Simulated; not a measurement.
Computed with DFT PBE, scalar-relativistic, plane waves, PAW. All cells share a 420 eV cutoff and Γ-centred k meshes spaced at most about 0.3 Å⁻¹ (about 0.25 or finer for metals, 2π included). Spin is collinear in cells that carry moments; the others ran without spin or lost their moments.

These are static total energies at zero pressure.

**Question.** Order these relaxed structures of Ta2Co by energy, lowest first, with the energy over the lowest of them.
A.
(parallel moments up to 1.3 μB)
Space group I4/mmm (No. 139). a = 3.145 Å, b = 3.145 Å, c = 9.662 Å, α = 90.00°, β = 90.00°, γ = 90.00°
| atom | site | symmetry | x | y | z |
| --- | --- | --- | --- | --- | --- |
| Ta | 4e | 4mm | 0.5000 | 0.5000 | 0.1569 |
| Co | 2a | 4/mmm | 0.0000 | 0.0000 | 0.0000 |

B.
(no moments)
Space group P4_2/nmc:1 (No. 137). a = 2.816 Å, b = 2.816 Å, c = 12.768 Å, α = 90.00°, β = 90.00°, γ = 90.00°
| atom | site | symmetry | x | y | z |
| --- | --- | --- | --- | --- | --- |
| Ta | 4d | 2mm. | 0.0000 | 0.5000 | 0.1602 |
| Co | 2a | -4m2 | 0.0000 | 0.0000 | 0.0000 |

C.
(no moments)
Space group Cmmm (No. 65). a = 2.821 Å, b = 12.214 Å, c = 2.792 Å, α = 90.00°, β = 90.00°, γ = 90.00°
```json
{"atom": "Ta", "site": "4j", "symmetry": "m2m", "x": "0.0000", "y": "0.1452", "z": "0.5000"}
{"atom": "Co", "site": "2b", "symmetry": "mmm", "x": "0.5000", "y": "0.0000", "z": "0.0000"}
```

**Answer.** A (0 meV/atom), C (211 meV/atom), B (487 meV/atom). Counting all near atoms (those within 1.25 times the shortest distance at each site; a plus sign parts nearer from farther groups): A has Ta 14, Co 8+6; C has Ta 10, Co 12; B has Ta 2+8, Co 4+4. All come from invented guesses. The lowest form computed isn't among them: it has space group I4/mcm (No. 140), 15.6 Å³/atom, is reached from a Materials Project cell and lies 207 meV/atom below the best shown.

Spin–orbit coupling, which can matter for Ta, is left out. A magnetic state wasn't ruled out in cells without spin, among them P4_2/nmc. The magnetic state reached may not be the lowest. Cells relaxed within their symmetry can be saddle points. Some candidate types were left out of the draw beforehand, so a known form may be missing.
